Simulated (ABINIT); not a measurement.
The system is CaSi2.

```
Ca Si
1.0
     3.85000    0.00000    0.00000
    -1.92500    3.33420    0.00000
     0.00000    0.00000    5.20000
Ca Si
1 2
Cartesian
  0.0000 0.0000 0.0000
  1.9250 1.1114 3.1200
  0.0000 2.2228 2.0800
```

Measurements of this composition are mostly on another form, of space group No. 166.

Base run:

```yaml
Program: ABINIT 10.8.3 (patched build)
Functional: PBEsol
Potentials_or_basis: PseudoDojo NC SR PBEsol v0.4 stringent
Cutoff: 762 eV
k_mesh: 6 × 6 × 4
Occupations: fermi-dirac, width 0.05 eV
Spin: no spin polarisation
```

Its results: band gap on the k mesh none (metal or under the smearing width); pressure -3.3 GPa; largest force 0.851 eV/Å.

Q: The run is repeated on the same cell with these changes: functional from PBEsol to PBE; potentials or basis from PseudoDojo NC SR PBEsol v0.4 stringent to SPMS NC PBE v1.0; cutoff from 762 eV to 599 eV. What comes out?

A: Band gap on the k mesh none (metal or under the smearing width); pressure -1.3 GPa; largest force 0.836 eV/Å.

Caveats: the cutoff is short for stress, so the pressure is rough (some runs).

Wall times with 3 atoms in the input: PBE single point, 20 s on one thread of Arm Neoverse V1; PBEsol single point, 61 s on one thread of Intel Xeon at 2.7 GHz. Launch command: `abinit run.abi > log 2>&1`. This isn't a like-for-like benchmark. The hosts were shared with other jobs.
